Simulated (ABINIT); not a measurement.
Runs of ABINIT 10.8.3 (patched build) on Li2Se. Symmetry: Fm-3m, No. 225, cubic system. The conventional cell has a = 6.005 Å, b = 6.005 Å, c = 6.005 Å, α = 90.00°, β = 90.00°, γ = 90.00°. Se (site symmetry m-3m) has 8 Li at 2.60 Å as nearest neighbours. Around Li (site symmetry -43m) lie 4 Se at 2.60 Å. 

| task | level | potentials or basis | cutoff (eV) | fine-grid cutoff | gap on the mesh (eV) | pressure (GPa) |
| --- | --- | --- | --- | --- | --- | --- |
| band structure | TB-mBJ | JTH PAW LDA v2.0 | 490 | 979.61 eV | (a) | - |
| band structure | r2SCAN | JTH PAW PBE v2.0 | 490 | 979.61 eV | 3.46 | - |
| band structure | LDA | JTH PAW LDA v2.0 | 408 | 816.342 eV | (b) | -2.5 |
| band structure | PBEsol | PseudoDojo NC SR PBEsol v0.4.1 standard | 1170 | - | 2.84 | -1.0 |

Alike in all rows: no spin polarisation; cell as given; k mesh 8 × 8 × 8; smearing fermi-dirac 0.05 eV.

Question: Fill in the values left out.

Answer: (a) 4.28; (b) 2.80.

Caveats: the PAW data sets were made with another functional, which shifts forces and pressure a little (some runs); the constant c of TB-mBJ comes from the pseudo density here, which moves gaps by up to 0.3 eV between sets of potentials (some runs).

A k mesh can miss the band edges, and the runs leave out spin-orbit coupling on Se.

Not every run made on this cell is shown here.

Wall time of the runs with 3 atoms in the input: LDA band structure, 13 s; r2SCAN band structure, 52 s; PBEsol band structure, 75 s; TB-mBJ band structure, 1.7 min. They ran on 4 MPI ranks of AMD EPYC 7R43 (Zen 3). Launch command: `mpirun --bind-to none -np 4 abinit run.abi > log 2>&1`. The times give a sense of scale, and aren't a controlled comparison. The hosts were shared, so the times are rough.
